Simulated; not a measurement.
**Computed properties of B2W**

```yaml
crystal:
  lattice:
    - [3.02000, 0.00000, 0.00000]
    - [-1.51000, 2.61540, 0.00000]
    - [0.00000, 0.00000, 3.05000]
  atoms:
    - { symbol: B, position: [0.33333, 0.66667, 0.50000] }
    - { symbol: B, position: [0.66667, 0.33333, 0.50000] }
    - { symbol: W, position: [0.00000, 0.00000, 0.00000] }
```

Atoms are numbered in the order listed.

The cell comes from COD entry 1510851, which wasn't checked; take it as a given geometry.

No spin–orbit coupling, which matters for the heavy atoms here.

Levels of theory: DFT, PBE, all-electron LAPW, scalar-relativistic; DFT, PBE, PAW with the program's default frozen-core files, scalar-relativistic.

For LAPW: a Γ-centred 14×14×12 k mesh, Fermi–Dirac smearing of 0.05 eV, basis error target 0.5 meV/atom, no spin polarisation. PAW takes a cutoff of 420 eV at this cell. The runs share mesh, smearing and spin set-up. Values come from LAPW unless marked.

- Pressure at this cell: 375 kbar
- Band gap: none: bands cross the Fermi level, a metal
- Stress xx, yy, zz (compression positive): 31.63, 31.63, 49.25 GPa
- Density of states at the Fermi level (0.2 eV bin): 1.13 states/eV per cell
- Löwdin charges (with 0.06 e of the cell spilling out of the atomic basis, so their sizes and signs hang on that basis): B1 -0.35, W3 0.76 e
- Bader charges (from the PAW run): B1 -0.56, W3 +1.12 e
- Volume per atom: 8.03 Å³

Time and hardware: of two timed runs behind this (inputs of 3 atoms), the shorter took 26 s of wall time and the longer 37 s, on one thread of Intel Xeon 6975P-C (Granite Rapids). Launch command: `dft run input.yaml --threads 1 --pin off --max-ram 3072MiB --backend cpu --events-out ev --progress --plain --runs-dir out`. The hosts were shared with other jobs. The program was a development build.
